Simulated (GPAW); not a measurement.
Wanted: an ASE script for a GPAW 26.7.0 run.

```yaml
Task: optical spectrum
Functional: PBE
Potentials_or_basis: GPAW PAW data sets (gpaw-data 1.2.1)
Cutoff: 650 eV
Basis: pw
k_mesh: 6 × 6 × 6
Occupations: fermi-dirac, width 0.001 eV
Spin: no spin polarisation
Eta: 0.1 eV
Response_ecut: 50 eV
Maxiter: 150
Response_k_mesh: 11 × 11 × 11
Domega0: 0.05 eV
Omega2: 10 eV
Kernel: RPA
Scissors: 0 eV
Response_bands: 42
Directions: "[\"x\"]"
Intraband: no
```

The structure of Mg2Ge lies in Mg2Ge.xyz:

```xyz
3
Lattice="0.0000000000 3.1890000000 3.1890000000 3.1890000000 0.0000000000 3.1890000000 3.1890000000 3.1890000000 0.0000000000" Properties=species:S:1:pos:R:3 pbc="T T T"
Ge     0.0000000000      0.0000000000      0.0000000000
Mg     4.7835000000      4.7835000000      4.7835000000
Mg     1.5945000000      1.5945000000      1.5945000000
```

The input as run:

run.py

```python
from ase.dft.bandgap import bandgap
from ase.io import read, write
from gpaw import GPAW, PW
from gpaw.response.df import DielectricFunction

atoms = read('Mg2Ge.xyz')

calc = GPAW(mode=PW(650),
            xc='PBE',
            kpts={'size': (6, 6, 6), 'gamma': True},
            occupations={'name': 'fermi-dirac', 'width': 0.001},
            nbands=22,
            convergence={'density': 1e-06},
            maxiter=150,
            txt='gpaw.txt')
atoms.calc = calc
energy = atoms.get_potential_energy()
calc.write('gs.gpw')
write('result.traj', atoms)
print(f'Energy: {energy:.6f} eV')
print('Fermi level:', round(calc.get_fermi_level(), 4), 'eV')
print(f'Gap: {bandgap(calc)[0]:.4f} eV, direct: {bandgap(calc, direct=True)[0]:.4f} eV')

dense = calc.fixed_density(kpts={'size': (11, 11, 11), 'gamma': True},
                           nbands=48, convergence={'bands': 42, 'eigenstates': 1e-7},
                           update_fermi_level=True, txt='dense.txt')
dense.write('dense.gpw', mode='all')

df = DielectricFunction('dense.gpw', frequencies={'type': 'nonlinear', 'domega0': 0.05, 'omega2': 10},
                        eta=0.1, ecut=50, nbands=42, intraband=False, txt='df.txt')
for direction in ['x']:
    df.get_dielectric_function(xc='RPA', direction=direction, filename=f'df_{direction}.csv')
    e0, e = df.get_macroscopic_dielectric_constant(xc='RPA', direction=direction)
    print(f'{direction}: static eps {e0:.4f} without, {e:.4f} with local fields')
```

Potentials or basis: GPAW PAW data sets (gpaw-data 1.2.1), pw.

The run is started by

```bash
$ OMP_NUM_THREADS=1 python run.py
```

It gave:

```yaml
Band_gap_on_the_k_mesh: 0.12 eV, indirect (least direct gap 1.08 eV)
```

Caveat: with so narrow a direct gap the onset needs a denser k mesh; the long-wavelength limit can be off by a per cent or two; independent-particle spectra lack excitons; an odd mesh through Γ misses points on the zone boundary, where band edges often lie.

Run time: 3.6 min on 1 thread of Arm Neoverse V1, on a shared host, peak memory 0.49 GiB.
